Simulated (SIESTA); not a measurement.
The system is MgSe.

```
Se Mg
1.0
     0.00000    2.96893    2.96893
     2.96893    0.00000    2.96893
     2.96893    2.96893    0.00000
Se Mg
1 1
Direct
  0.75000 0.75000 0.75000
  0.00000 0.00000 0.00000
```

The cell comes from a database or a generator and needn't be the stable form of this composition.

Base run:

* Program: SIESTA 5.4.2
* Functional: LDA
* Potentials or basis: PseudoDojo 0.4 standard (LDA files)
* Basis: DZP (energy shift 0.003 Ry; two zetas on semicore shells)
* Grid cutoff: 800 Ry
* Energy shift: 0.003 Ry
* k mesh: 8 × 8 × 8
* Occupations: fermi-dirac, width 0.05 eV
* Spin: no spin polarisation

Its results: band gap on the k mesh 2.43 eV, direct; pressure -0.5 GPa.

The run is repeated on the same cell with these changes: functional from LDA to PBEsol; potentials or basis from PseudoDojo 0.4 standard (LDA files) to PseudoDojo 0.4 standard (PBEsol files). What comes out?

Band gap on the k mesh 2.53 eV, direct; pressure 1.1 GPa.

Caveats: the basis of atomic orbitals isn't converged, which shifts pressures, moduli and gaps.

Wall-clock times with 2 atoms in the input: LDA band structure, 20 s; PBEsol band structure, 22 s. They ran on one thread of Arm Neoverse V1. Launch command: `siesta MgSe.fdf > MgSe.out 2>&1`. The times give a sense of scale, and aren't a controlled comparison. The hosts were shared with other jobs, which can slow a run.
